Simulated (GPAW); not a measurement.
## NiHg in GPAW: convergence with smearing width (eV)

NiHg:

```
Hg Ni
1.0
     2.98399    0.00000    0.00000
     0.00000    2.98399    0.00000
     0.00000    0.00000    3.14000
Hg Ni
1 1
Cartesian
  0.0000 0.0000 0.0000
  1.4920 1.4920 1.5700
```

- Program: GPAW 26.7.0
- Task: convergence study
- Functional: r2SCAN
- Potentials or basis: GPAW PAW data sets (gpaw-data 1.2.1)
- Cutoff: 600 eV
- Basis: pw
- k mesh: 6 × 6 × 5
- Occupations: fermi-dirac, width 0.5 eV
- Spin: collinear spin, ferromagnetic start
- Starting moments: [0.0, 1.0] μB

These are the settings of the first run; the series varies smearing width (eV), with any setting tied to it.

Hardware: 1 thread of Arm Neoverse V1, on a shared host.

| smearing width (eV) | energy less the tightest run, at zero smearing (meV/atom) | pressure (GPa) | SCF cycles | CPU time (s) | peak memory (GiB) |
| --- | --- | --- | --- | --- | --- |
| 0.5 | 24.73 | 20.70 | 14 | 120 | 0.34 |
| 0.3 | 15.40 | 17.79 | 14 | 120 | 0.34 |
| 0.2 | 6.10 | 16.73 | 14 | 120 | 0.34 |
| 0.15 | 2.55 | 16.38 | 14 | 120 | 0.34 |
| 0.1 | 0.63 | 16.17 | 14 | 120 | 0.34 |
| 0.05 | 0.00 | 16.09 | 14 | 120 | 0.34 |
| 0.025 | -0.08 | 16.11 | 14 | 120 | 0.34 |
| 0.01 | 0.00 | 16.11 | 17 | 150 | 0.34 |

Against the tightest run, the energy stays within 1 meV/atom from 0.1 on; the pressure stays within 0.1 GPa from 0.1 on. Narrower smearing needs a denser k mesh, so at a fixed mesh the narrowest width isn't the most accurate. The tightest run that finished is the yardstick and may itself not be fully converged.

Caveat, for the tightest run too: the k mesh is coarse (spacing up to 0.40 Å⁻¹), so the values aren't converged; the stock nickel data set gives pressures a few GPa off other programs; so large a pressure means that the cell lies far from this level's equilibrium, or that cutoff or potentials fall short; the potentials were made for another functional, which shifts forces and pressure. Spin-orbit coupling is left out, which matters for the levels of Hg.
